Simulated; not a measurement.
**Sensitivity of the gradients in SF6 to the input**

Cell: a computed structure from the Materials Project (it need not be an observed phase) whose atoms were relaxed with PBE, the cell held.

```
CELL_PARAMETERS angstrom
8.10489 0.00000 0.00000
-4.05244 7.01904 0.00000
0.00000 0.00000 4.61275
ATOMIC_POSITIONS crystal
S 0.66667 0.33333 0.93244
S 0.33333 0.66667 0.06756
S 0.00000 0.00000 0.50000
F 0.24077 0.75923 0.86834
F 0.24077 0.48154 0.86834
F 0.51846 0.75923 0.86834
F 0.09253 0.90747 0.30106
F 0.09253 0.18506 0.30106
F 0.81494 0.90747 0.30106
F 0.18506 0.09253 0.69894
F 0.90747 0.81494 0.69894
F 0.90747 0.09253 0.69894
F 0.42589 0.57411 0.26688
F 0.42589 0.85178 0.26688
F 0.14822 0.57411 0.26688
F 0.85178 0.42589 0.73312
F 0.57411 0.14822 0.73312
F 0.57411 0.42589 0.73312
F 0.75923 0.24077 0.13166
F 0.75923 0.51846 0.13166
F 0.48154 0.24077 0.13166
```

Atom numbers follow the list; atoms alike are taken as one site, whose name carries the number of the first.

Reference run. Method: Kohn–Sham DFT, PBE, plane waves and PAW, scalar-relativistic, 420 eV cutoff, Γ-centred 3×3×5 k-points, Fermi–Dirac smearing 0.02 eV.

Task: The input is changed as follows: `scf.occupations.width`: 0.02 → 0.05; `kpoints.mp_grid.grid`: [3, 3, 5] → [1, 1, 2]. What happens to V_zz (10²¹ V/m²) and η?

Result: 

| site | atom | V_zz reference | η reference | V_zz changed | η changed |
| --- | --- | --- | --- | --- | --- |
| S1 | 1 | <0.005 | – | 0.045 | 0.00 |
| S3 | 3 | <0.005 | – | 0.084 | 0.00 |
| F4 | 4 | 28.5 | 0.00 | 28.5 | 0.00 |
| F13 | 13 | 28.5 | 0.00 | 28.5 | 0.01 |
| F7 | 7 | 28.4 | 0.00 | 28.4 | 0.00 |

The largest change of V_zz is on S3, from <0.005 to 0.084. In the changed run the k-mesh is coarser than the standard one, so its values aren't converged ones.

Time and hardware: of two timed runs behind this (inputs of 21 atoms), the shorter took 1.8 s of wall time and the longer 15 s, on 4 threads of Arm Neoverse V1. Launch command: `dft run input.yaml --threads 4 --pin off --max-ram 8192MiB --backend cpu --events-out ev --progress --plain --runs-dir out`. The hosts were shared with other jobs. The program was a development build.
